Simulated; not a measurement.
Runs of the program on SrFeO3. The structure is cubic, space group Pm-3m (No. 221). The conventional cell has a = 3.829 Å, b = 3.829 Å, c = 3.829 Å, α = 90.00°, β = 90.00°, γ = 90.00°. Sr (site symmetry m-3m) has 12 O at 2.71 Å as nearest neighbours. Fe (site symmetry m-3m) is surrounded by 6 O at 1.91 Å. O (site symmetry 4/mmm) is surrounded by 2 Fe at 1.91 Å. The cell is a database's computed one.

```csv
task,level,cutoff (eV),basis error allowed,pressure (GPa),moment (μB)
band structure,r2SCAN,416,0.002 eV/atom,-0.2,3.91
single point,PBEsol,450,0.001 eV/atom,-6.2,3.34
band structure,PBEsol,416,0.002 eV/atom,-6.2,3.34
band structure,LDA,416,0.002 eV/atom,-12.7,(a)
```

Alike in all rows: potentials or basis all-electron LAPW, scalar-relativistic; spin collinear, ferromagnetic start; cell as given; k mesh 7 × 7 × 7; smearing fermi-dirac 0.05 eV.

Problem. Estimate the missing entries.

Solution. (a) 3.23.

Caveats: a cell with one magnetic atom can't hold antiferromagnetic order, which such compounds often take.

Not every run made on this cell is shown here.

Time and hardware: 4 timed runs behind this (inputs of 5 atoms) needed 20 to 32 s of wall time each, on 4 threads of AMD EPYC 7R43 (Zen 3) or Arm Neoverse V2. Of these: PBEsol single point, 20 s; r2SCAN band structure, 32 s. Each time covers all that its run computed. The hosts were shared with other jobs. The program was a development build.
